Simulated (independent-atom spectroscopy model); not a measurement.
Na₂La₂Ti₃O₁₀: microprobe k-ratios

Material: Na₂La₂Ti₃O₁₀, density 4.815 g/cm³ (from a DFT-relaxed cell). k-ratios are calculated against notional pure-element standards by Monte Carlo with 8000 tracks; absorption is included, secondary fluorescence is not, and H to Be give no line. Absorption of lines under 1 keV comes from tables that are poor there, so their k-ratios are uncertain by tens of per cent; lines near an edge of the matrix are ill-defined too.

Beam 25 keV at normal incidence, take-off angle 40°.

```tsv
line	mass share (%)	k-ratio	k / mass fraction	escaping fraction	mean depth (nm)
Na Kα	7.3	0.0143	0.20	0.12	930
La Lα	44.3	0.404	0.91	0.90	800
Ti Kα	22.9	0.215	0.94	0.89	810
O Kα	25.5	0.0661	0.26	0.09	960
```

Run: 0.93 s of CPU time on 1 thread of Intel(R) Xeon(R) Processor @ 2.60GHz (shared host), peak memory 0.87 GiB. The time includes the standards where they had not yet been cached.
